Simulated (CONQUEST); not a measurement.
# Hf under changes of volume

One of the cells (21.444 Å³/atom); the others are scaled copies at fixed shape and fractional positions:

```
Hf
1.0
     3.11848    0.00000    0.00000
     0.00000    3.11848    0.00000
     0.00000    0.00000    4.41020
Hf
2
Direct
  0.00000 0.00000 0.00000
  0.50000 0.50000 0.50000
```

This isn't the form of Hf at room conditions, which is hcp.

```yaml
Program: CONQUEST 1.3
Functional: PBE
Potentials_or_basis: PseudoDojo NC PBE, DZP, grid of 32 × 32 × 48 points
k_mesh: 9 × 9 × 6
Occupations: fermi-dirac, width 0.05 eV
Spin: no spin polarisation
```

```csv
volume (Å³/atom),energy over the lowest point (meV/atom),pressure (GPa)
20.569,?,?
21.007,43.83,9.0
21.444,21.97,6.8
21.882,6.65,4.2
23.195,0.00,-2.4
```

**Question.** What does the run at 20.569 Å³/atom give?

**Answer.** Energy over the lowest point 73.15 meV/atom; pressure 12.3 GPa.

Worked out: A Birch-Murnaghan fit of order 2 (a polynomial in V^(-2/3)) to the other rows has its minimum at 22.70 Å³/atom with B0 = V·E''(V) = 106 GPa. It gives 74.35 meV/atom at 20.569 Å³/atom, against the run's 73.15, and -dE/dV = 12.7 GPa, against 12.3.

Energies are extrapolated to zero smearing.

Caveats: the basis of atomic orbitals isn't converged, which shifts pressures, moduli and gaps; the run breaks the cell's symmetry a little.

Run times: 5 timed runs behind this (PBE equation of state) took 45 to 51 s of wall time each (median 48 s), on one thread of Intel Xeon 6975P-C (Granite Rapids). Launch command: `Conquest`. The hosts were shared, so the times are rough.
